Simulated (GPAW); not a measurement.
MnPd: single point with PBE

Crystal: MnPd.

```xyz
2
Lattice="3.1101 0.0000 0.0000 0.0000 3.1101 0.0000 0.0000 0.0000 3.1101" Properties=species:S:1:pos:R:3 pbc="T T T"
Pd    1.5551    1.5551    1.5551
Mn    0.0000    0.0000    0.0000
```

The cell comes from a database or a generator and needn't be the stable form of this composition.

```json
{"Program": "GPAW 26.7.0", "Task": "single point", "Functional": "PBE", "Potentials or basis": "GPAW PAW data sets (gpaw-data 1.2.1)", "Cutoff": "600 eV", "Basis": "pw", "k mesh": "9 × 9 × 9", "Occupations": "fermi-dirac, width 0.05 eV", "Spin": "collinear spin, ferromagnetic start", "Starting moments": "[0.0, 4.0] μB"}
```

```json
{"Pressure": "1.3 GPa", "Band gap on the k mesh": "none (metal or under the smearing width)", "Net moment": "4.34 μB per cell", "Site moments": "Pd +0.33; Mn +3.80 μB"}
```

Levels at points of the mesh, in eV from the Fermi level:
Spin up:
```tsv
k point	band 16	band 17	band 18	band 19	band 20	band 21
(0.00, 0.00, 0.00)	-0.80	-0.80	-0.80	7.61	7.61	7.61
```
Spin down:
| k point | band 11 | band 12 | band 13 | band 14 | band 15 | band 16 |
| --- | --- | --- | --- | --- | --- | --- |
| (0.00, 0.00, 0.00) | -2.43 | -2.43 | -2.43 | 1.18 | 1.18 | 2.26 |

It took 58 s on 1 thread of Arm Neoverse V1, on a shared host, peak memory 0.18 GiB.
